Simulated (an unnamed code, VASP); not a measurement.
# One calculation of Li2S, two programs

File INCAR:

```
PREC = Accurate
ENCUT = 520
EDIFF = 1E-7
ISMEAR = 0
SIGMA = 0.1
LREAL = F
LASPH = T
NELM = 80
ALGO = Normal
ISIF = 2
LWAVE = F
LCHARG = T
GGA = PE
LELF = T
LVHAR = T
NBANDS = 13
```

The input KPOINTS:

```
Automatic mesh
0
Gamma
  6 6 6
```

File POSCAR:

```
Li2S
1.0
    0.0000000000      2.8540000000      2.8540000000
    2.8540000000      0.0000000000      2.8540000000
    2.8540000000      2.8540000000      0.0000000000
Li S
2 1
Direct
    0.2500000000      0.2500000000      0.2500000000
    0.7500000000      0.7500000000      0.7500000000
    0.0000000000      0.0000000000      0.0000000000
```

Input for the unnamed code:

```yaml
crystal:
  lattice:
    - [0.0, 2.854, 2.854]
    - [2.854, 0.0, 2.854]
    - [2.854, 2.854, 0.0]
  atoms:
    - { symbol: Li, position: [0.25, 0.25, 0.25] }
    - { symbol: Li, position: [0.75, 0.75, 0.75] }
    - { symbol: S, position: [0.0, 0.0, 0.0] }
basis:
  ecutwfc: 420
kpoints:
  mp_grid: { grid: [6, 6, 6] }
hamiltonian:
  xc: pbe
scf:
  occupations: { method: gaussian, width: 0.1 }
output:
  forces: true
  stress: true
  eigenvalues: true
```

Alike in both runs: task single point; functional PBE; k mesh 6 × 6 × 6; occupations gaussian, width 0.1 eV; no spin polarisation.

|  | VASP | unnamed code |
| --- | --- | --- |
| version | VASP 6.6.1 | unnamed code |
| potentials or method | VASP PAW PBE potentials, release 64 (Li_sv, S) | scalar-relativistic, plane waves, PAW |
| plane-wave cutoff (eV) | 520 | 420 |
| valence electrons in the cell | 12 | 12 |

VASP gave:

| Quantity | Value |
| --- | --- |
| gap on the k mesh at the Fermi level (eV) | 3.39 |
| least direct gap on the mesh (eV) | 4.25 |

What did the unnamed code give for the same quantities?

gap on the k mesh at the Fermi level (eV): 3.39; least direct gap on the mesh (eV): 4.24.

The functional is the same, so the differences come from potentials, cutoffs and numerics.

 A hybrid or GW would open this gap; PBE tends to underestimate it. A k mesh can miss the band edges.
